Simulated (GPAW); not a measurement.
The system is Ti.

```xyz
2
Lattice="2.9500 0.0000 0.0000 -1.4750 2.5548 0.0000 0.0000 0.0000 4.6800" Properties=species:S:1:pos:R:3 pbc="T T T"
Ti    1.4750    0.8516    3.5100
Ti    0.0000    1.7032    1.1700
```

- Program: GPAW 26.7.0
- Task: relaxation of cell and atoms
- Functional: revPBE
- Dispersion: D3
- Potentials or basis: the program's PAW data sets (release 1.2.1) made for this functional
- Cutoff: 600 eV
- Basis: pw
- k mesh: 7 × 7 × 4
- Occupations: fermi-dirac, width 0.05 eV
- Spin: no spin polarisation

At the start: pressure -8.5 GPa; volume 17.64 Å³/atom.

Question: How do energy, volume and symmetry change on relaxing?

Answer: Over 6 steps the energy falls by 31.3 meV/atom and the volume is 16.26 Å³/atom (-7.8 %); space group P6_3/mmc (No. 194, to 0.05 Å).

Step by step:
| step | energy change (eV) | largest force (eV/Å) | pressure (GPa) | volume (Å³) |
| --- | --- | --- | --- | --- |
| 1 | 0.0000 | 0.0000 | -8.54 | 35.27 |
| 2 | -0.0291 | 0.0001 | -6.67 | 34.57 |
| 3 | -0.0605 | 0.0008 | 0.50 | 32.37 |
| 4 | -0.0621 | 0.0001 | -0.01 | 32.50 |
| 5 | -0.0622 | 0.0002 | -0.04 | 32.51 |
| 6 | -0.0626 | 0.0005 | -0.07 | 32.52 |

Final structure:
```xyz
2
Lattice="2.8629 0.0000 0.0000 -1.4315 2.4794 0.0000 0.0000 0.0000 4.5808" Properties=species:S:1:pos:R:3 pbc="T T T"
Ti    1.4315    0.8265    3.4356
Ti    0.0000    1.6529    1.1452
```

Caveat: the real-space grid changes only in steps as the cell moves; pairwise dispersion overbinds metals, which lowers pressure and volume.

The revPBE+D3 cell relaxation behind this (2 atoms in its input) took 75 s of wall time on one thread of Arm Neoverse V1. The host was shared with other jobs.
